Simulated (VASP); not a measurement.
**FeI2 under changes of volume**

One of the cells (32.440 Å³/atom); the others are scaled copies at fixed shape and fractional positions:

```
CELL_PARAMETERS angstrom
4.06676 0.00000 0.00000
-2.03338 3.52191 0.00000
0.00000 0.00000 6.79470
ATOMIC_POSITIONS crystal
I 0.66667 0.33333 0.75000
I 0.33333 0.66667 0.25000
Fe 0.00000 0.00000 0.00000
```

| Item | Value |
| --- | --- |
| Program | VASP 6.6.1 |
| Functional | PBE |
| Potentials or basis | VASP PAW PBE potentials, release 64 (I, Fe) |
| Cutoff | 520 eV |
| k mesh | 8 × 8 × 4 |
| Occupations | fermi-dirac, width 0.05 eV |
| Spin | collinear spin, ferromagnetic start |
| Starting moments | [0.0, 0.0, 3.0] μB |

| volume (Å³/atom) | energy over the lowest point (meV/atom) | pressure (GPa) | largest force (eV/Å) |
| --- | --- | --- | --- |
| 29.895 | ? | ? | ? |
| 30.531 | 0.00 | 0.2 | 0.407 |
| 31.167 | 0.95 | -0.5 | 0.499 |
| 32.440 | 10.72 | -1.8 | 0.659 |
| 33.076 | 18.95 | -2.3 | 0.729 |
| 33.712 | 29.09 | -2.7 | 0.794 |

Task: What does the run at 29.895 Å³/atom give?

Result: Energy over the lowest point 2.12 meV/atom; pressure 1.0 GPa; largest force 0.307 eV/Å.

Worked out: A Birch-Murnaghan fit of order 3 (a polynomial in V^(-2/3)) to the other rows has its minimum at 30.64 Å³/atom with B0 = V·E''(V) = 36 GPa and B' = 4.7 at fixed shape and positions, which overstates the stiffness. It gives 2.11 meV/atom at 29.895 Å³/atom, against the run's 2.12, and -dE/dV = 0.9 GPa, against 1.0.

Energies are extrapolated to zero smearing.

Caveats: the cell's inner coordinates are idealised or old, which leaves forces on the atoms; this functional lacks dispersion, which binds the layers, so the pressure and a relaxed spacing across them are unreliable.

Cost: 6 timed runs behind this (PBE equation of state; inputs of 3 atoms) took 1.7 to 2.5 min of wall time each (median 2.2 min), on one MPI rank of Intel Xeon 6975P-C (Granite Rapids). Launch command: `mpirun -np 1 vasp_std > vasp.out`. The hosts were shared, so the times are rough.
